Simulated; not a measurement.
# BaMn$_{2}$Bi$_{2}$: experiment and calculation

**What was measured.**

“Magnetic structure and spin excitations in BaMn2Bi2”, 2013, arxiv:1310.7317 quotes, for a bulk crystal of BaMn2Bi2: lattice constant a 4.4902 ± 0.0003 Å; lattice constant c 14.687 ± 0.001 Å.

The runs below are set against these values where they give the same quantity.

All numbers below come from an electronic-structure code, DFT PBEsol, scalar-relativistic, plane waves, PAW.

Settings: cutoff 420 eV, Γ-centred mesh 12×12×12 on the computed 5-atom cell, Gaussian smearing of 0.10 eV; collinear spin from starting moments 0 -4.09 4.09 0 0 μB.

Relaxed structure, symmetry kept:

```
CELL_PARAMETERS angstrom
-2.19114 2.19114 7.10356
2.19114 -2.19114 7.10356
2.19114 2.19114 -7.10356
ATOMIC_POSITIONS crystal
Ba 0.00000 0.00000 0.00000
Mn 0.25000 0.75000 0.50000
Mn 0.75000 0.25000 0.50000
Bi 0.36702 0.36702 0.00000
Bi 0.63298 0.63298 0.00000
```

```json
{
 "Space group": "I4/mmm (No. 139)",
 "Volume per atom": "27.28 Å³",
 "Formation energy from the elements' standard states (uncorrected)": "-0.119 eV/atom",
 "Kohn–Sham band gap": "0.03 eV",
 "Löwdin character of the top 1 eV of the valence band": "Mn 3d 47 %, Bi 6p 43 %, unprojected 7 %",
 "Löwdin character of the lowest 1 eV of the conduction band": "Mn 3d 70 %, unprojected 20 % (semilocal functionals without a Hubbard U place empty 3d levels too low)",
 "Bader charges (e)": "Ba (1 in the cell) 1.21, Mn (2 in the cell) 0.40, Bi (2 in the cell) -1.00",
 "Total moment": "0.00 μB per cell",
 "Site moments (μB; atoms counted from 1 over the whole cell)": "Mn (atom 2) -3.72, Mn (atom 3) 3.72"
}
```

Spin-orbit coupling is left out, which matters for the bands of heavy elements.

Only this magnetic start was tried.

Against the measured lattice constant a of BaMn2Bi2, 4.4902 Å (quoted in the paper above), the calculated 4.382 Å is off by -2.4 %. Against the measured lattice constant c of BaMn2Bi2, 14.687 Å (quoted in the paper above), the calculated 14.207 Å is off by -3.3 %. The calculation is for 0 K without zero-point motion.

Cost: 1 run of about 12 core-minutes, on Intel Xeon Platinum 8259CL (Skylake/Cascade Lake) (shared hosts).